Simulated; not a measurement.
Cells of relaxed bulk ZrAl3 (Pm-3m, not its usual structure, 17.29 Å³/atom, gap on the mesh 0.00 eV) whose upper half is shifted onto another sublattice; atoms and the cell's height are relaxed. Energies are the mean of the cell's two boundaries over the bulk on a matched mesh.

Method: DFT PBE, scalar-relativistic, plane waves, PAW.

Cutoff 420 eV, Gaussian smearing of 0.10 eV, energies at zero smearing, symmetry of each start kept, no spin polarisation.

```csv
start,atoms,k mesh,boundary energy (mJ/m²),excess width (Å),gap on the mesh (eV)
"(001), shift by [0.5, 0.5, 0] of the cube",16,8×8×2,-89,0.38,0
"(001), shift by [0.5, 0, 0.5] of the cube",16,8×8×2,463,0.19,0
```

Small energy differences in metals hang on the k mesh (about 10 mJ/m² or 1 to 2 meV/atom on the mesh of the relaxation).

Cost: 2 runs of about 2.8 core-minutes in all, on AMD EPYC 9R45 (Zen 5) (shared hosts).